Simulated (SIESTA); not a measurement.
Crystal: ScF3.

```
CELL_PARAMETERS angstrom
4.01245 0.00000 0.00000
0.00000 4.01245 0.00000
0.00000 0.00000 4.01245
ATOMIC_POSITIONS crystal
Sc 0.00000 0.00000 0.00000
F 0.00000 0.00000 0.50000
F 0.00000 0.50000 0.00000
F 0.50000 0.00000 0.00000
```

Program: SIESTA 5.4.2. Alike in all runs: task band structure; no spin polarisation; cell as given; k mesh 7 × 7 × 7; smearing fermi-dirac 0.05 eV; grid cutoff 800 Ry; energy shift 0.003 Ry.

Q: Order these runs on this cell by their pressure, lowest first.
A. level LDA; potentials or basis PseudoDojo 0.4 standard (LDA files), DZP (energy shift 0.003 Ry; two zetas on semicore shells)
B. level BLYP; potentials or basis PseudoDojo 0.4 standard (PBE files), DZP (energy shift 0.003 Ry; two zetas on semicore shells)
C. level vdW-DF-cx; potentials or basis PseudoDojo 0.4 standard (PBE files), DZP (energy shift 0.003 Ry; two zetas on semicore shells)

A: A (-1.6 GPa), C (3.4 GPa), B (7.2 GPa).

Caveats: the basis of atomic orbitals isn't converged, which shifts pressures, moduli and gaps; the potentials were made for another functional, which shifts forces and pressure (some runs).

Wall-clock times with 4 atoms in the input: LDA band structure, 2.2 min; BLYP band structure, 2.4 min; vdW-DF-cx band structure, 4 min. They ran on one thread of Intel Xeon at 2.5 GHz (Skylake/Cascade Lake). The times give a sense of scale, and aren't a controlled comparison. The hosts were shared with other jobs.
